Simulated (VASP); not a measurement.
## LaH3: equation of state with PBE

Crystal: LaH3.

```
La H
1.0
     0.00000    2.78648    2.78648
     2.78648    0.00000    2.78648
     2.78648    2.78648    0.00000
La H
1 3
Direct
  0.00000 0.00000 0.00000
  0.25000 0.25000 0.25000
  0.75000 0.75000 0.75000
  0.50000 0.50000 0.50000
```

The cell comes from a database or a generator and needn't be the stable form of this composition.

* Program: VASP 6.6.1
* Task: equation of state
* Functional: PBE
* Potentials or basis: VASP PAW PBE potentials, release 64 (La, H)
* Cutoff: 520 eV
* k mesh: 8 × 8 × 8
* Occupations: fermi-dirac, width 0.05 eV
* Spin: no spin polarisation
* Further INCAR settings: ALGO = Normal; EDIFF = 1e-07; NBANDS = 15

| Item | Value |
| --- | --- |
| Equilibrium volume | 10.78 Å³/atom |
| Bulk modulus | 79 GPa |
| Pressure derivative of the bulk modulus | 3.9 |

Energy against volume, from the lowest point:
| volume (Å³/atom) | energy (meV/atom) |
| --- | --- |
| 10.169 | 9.29 |
| 10.385 | 3.72 |
| 10.601 | 0.69 |
| 10.818 | 0.00 |
| 11.034 | 1.40 |
| 11.250 | 4.71 |
| 11.467 | 9.74 |

All runs of the series together: 5.8 min on 1 thread of AMD EPYC 7R43 64-Core Processor (Zen 3), on a shared host.

Spin-orbit coupling is left out, which matters for the levels of La.
